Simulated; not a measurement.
**SiO₂: strain energy, fitted**

SiO₂, C222_1, a = 4.897 Å, b = 8.805 Å, c = 8.132 Å. This isn't the usual stable structure of the compound. The program: LDA, PAW, 420 eV, Γ-centred 6×4×6 mesh on 12 atoms, Gaussian smearing 0.02 eV; no spin polarisation. Series: biaxial strain in the a-b plane, c and atoms relaxed; x is the strain in per cent. The axes a, b, c are those of the computed cell (4.897, 8.132, 5.037 Å), along [-1 0 0], [0 0 -1], [1 -1 0] of the cell named above. y is the free energy over the unstrained cell, V0 = 14.609 Å³/atom.

| x (%) | y (meV/atom) |
| --- | --- |
| -2.0 | 1.20 |
| -1.0 | ? |
| 0.0 | 0.00 |
| 1.0 | 0.24 |
| 2.0 | 0.98 |

Problem. Fit y = c2 x² + c3 x³ to the other rows, turn c2 into a modulus, and predict the missing energy.

Solution. Least squares on the rows shown. y = 0.2719 x² − 0.01389 x³. In eV per unit strain² c2 is 2.719; M is the biaxial modulus (E = M V0 ε²): 2.719 × 160.2 / (14.609) = 30 GPa. Energies this small carry numerical noise of a few hundredths of a meV. At x = -1.0 the fit asked for gives 0.29 meV/atom. The run gave 0.28 meV/atom, so the fit is 0.01 meV/atom too high, within the rms miss on the fitted rows (0.01 meV/atom).

Timing: 10 of the runs behind this (inputs of 12 atoms) took 21 s to 1.7 min of wall time each (median 53 s), on 2 threads of Arm Neoverse V1 or Intel Xeon 6975P-C (Granite Rapids). Of these: LDA single point, 21 s; LDA cell relaxation (4 runs), 69 to 86 s each. Each time covers all that its run computed. The hosts were shared, so the times are rough. The program was a development build.
